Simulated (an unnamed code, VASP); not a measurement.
**ZrS in VASP and in the unnamed code**

```
CELL_PARAMETERS angstrom
0.00000 2.58308 2.58308
2.58308 0.00000 2.58308
2.58308 2.58308 0.00000
ATOMIC_POSITIONS crystal
Zr 0.00000 0.00000 0.00000
S 0.50000 0.50000 0.50000
```

Alike in both runs: functional PBEsol; k mesh 14 × 14 × 14; occupations gaussian, width 0.1 eV; no spin polarisation.

The unnamed code relaxed the structure, and its values are those at the end. VASP's run is a single point on that final structure, the one shown.

```csv
,VASP,unnamed code
version,VASP 6.6.1,unnamed code
potentials or method,"VASP PAW PBE potentials, release 64 (Zr_sv, S)","scalar-relativistic, plane waves, PAW"
plane-wave cutoff (eV),520,420
valence electrons in the cell,18,18
```

```csv
,VASP,unnamed code,unnamed code less VASP
gap on the k mesh at the Fermi level (eV),none,none,-
pressure (GPa),0.2,0.0,-0.23
```

A gap of «none» marks a metal or a gap that the smearing closes.

Caveats: the PAW data sets were made with another functional, which shifts forces and pressure a little (VASP).
